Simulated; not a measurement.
**Al2O3 under changes of volume**

One of the cells (9.000 Å³/atom); the others are scaled copies at fixed shape and fractional positions:

```
CELL_PARAMETERS angstrom
1.50084 0.86651 5.76671
-1.50084 0.86651 5.76671
0.00000 -1.73302 5.76671
ATOMIC_POSITIONS crystal
Al 0.30674 0.30674 0.30674
Al 0.80706 0.80706 0.80706
O 0.19349 0.19349 0.19349
O 0.41788 0.41788 0.41788
O 0.97183 0.97183 0.97183
```

Measurements of this composition are mostly on another form, of space group No. 167.

```yaml
Program: an electronic-structure code
Functional: PBEsol
Potentials_or_basis: all-electron LAPW, scalar-relativistic
Cutoff: 477 eV (chosen from the basis error)
Basis_error_allowed: 0.001 eV/atom
k_mesh: 10 × 10 × 10
Occupations: fermi-dirac, width 0.05 eV
Spin: no spin polarisation
```

```tsv
volume (Å³/atom)	energy over the lowest point (meV/atom)	pressure (GPa)	gap on the mesh (eV)	largest force (eV/Å)
8.460	35.45	19.0	4.74	0.239
8.640	17.53	13.0	4.55	0.175
8.820	6.05	7.5	4.36	0.117
9.000	0.39	2.6	4.19	0.062
9.180	0.00	-1.8	4.01	0.013
9.360	?	?	?	?
9.539	13.10	-9.6	3.69	0.080
```

Q: What does the run at 9.360 Å³/atom give?

A: Energy over the lowest point 4.39 meV/atom; pressure -5.9 GPa; gap on the mesh 3.85 eV; largest force 0.036 eV/Å.

Worked out: A Birch-Murnaghan fit of order 3 (a polynomial in V^(-2/3)) to the other rows has its minimum at 9.10 Å³/atom with B0 = V·E''(V) = 225 GPa and B' = 3.9 at fixed shape and positions, which overstates the stiffness. It gives 4.41 meV/atom at 9.360 Å³/atom, against the run's 4.39, and -dE/dV = -5.9 GPa, against -5.9. A straight line through the other rows of the gap, of slope -8.76 eV per unit of ln V (its deformation potential), gives 3.85 eV, against the run's 3.85.

Energies are extrapolated to zero smearing.

A mesh can miss the band edges.

Timing: 7 timed runs behind this (PBEsol single point; inputs of 5 atoms) took 23 to 29 s of wall time each (median 26 s), on 4 threads of Intel Xeon 6975P-C (Granite Rapids). Launch command: `dft run input.yaml --threads 4 --pin off --max-ram 12288MiB --backend cpu --events-out ev --progress --plain --runs-dir out`. The hosts were shared, and the program was a development build.
